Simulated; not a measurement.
Crystal: Zn2SeS.

```
Se Zn S
1.0
     3.90929    0.00000    0.00000
     0.00000    3.90929    0.00000
     0.00000    0.00000    5.52212
Se Zn S
1 2 1
Direct
  0.00000 0.00000 0.50000
  0.00000 0.50000 0.23694
  0.50000 0.00000 0.76306
  0.50000 0.50000 0.00000
```

The cell comes from a database or a generator and needn't be the stable form of this composition.

```yaml
Program: an electronic-structure code
Task: single point
Functional: PBEsol
Potentials_or_basis: all-electron LAPW, scalar-relativistic
Cutoff: 317 eV (chosen from the basis error)
Basis_error_allowed: 0.001 eV/atom
k_mesh: 7 × 7 × 5
Occupations: fermi-dirac, width 0.05 eV
Spin: no spin polarisation
```

On this cell: pressure -1.2 GPa; largest force 0.006 eV/Å; band gap on the k mesh 1.49 eV, direct.

The same run follows on a disturbed copy (atoms moved at random, drawn with an rms of 0.05 Å):

```
CELL_PARAMETERS angstrom
3.90929 0.00000 0.00000
0.00000 3.90929 0.00000
0.00000 0.00000 5.52212
ATOMIC_POSITIONS crystal
Se 0.99381 0.99114 0.50452
Zn 0.00454 0.48887 0.23833
Zn 0.50478 0.99581 0.75941
S 0.49849 0.50406 0.01005
```

Task: What changes?

Result: The energy moves by +7.1 meV/atom; pressure -1.0 GPa; largest force 0.509 eV/Å; band gap on the k mesh 1.47 eV, direct.

Forces in eV/Å, atoms in the order of the input:
```
Se   0.313  0.032 -0.130
Zn  -0.149  0.053  0.118
Zn  -0.289  0.126  0.399
S    0.125 -0.211 -0.386
```

Stress tensor (GPa, compression positive):
```
-0.14  0.01 -0.81
 0.01 -1.95 -0.26
-0.81 -0.26 -1.02
```

Cost: of two timed runs behind this (PBEsol single point; inputs of 4 atoms), the shorter needed 18 s of wall time and the longer 80 s, on 2 threads of Intel Xeon 6975P-C (Granite Rapids). Launch command: `dft run input.yaml --threads 2 --pin off --max-ram 8192MiB --backend cpu --events-out ev --progress --plain --runs-dir out`. The hosts were shared, so the times are rough. The program was a development build.
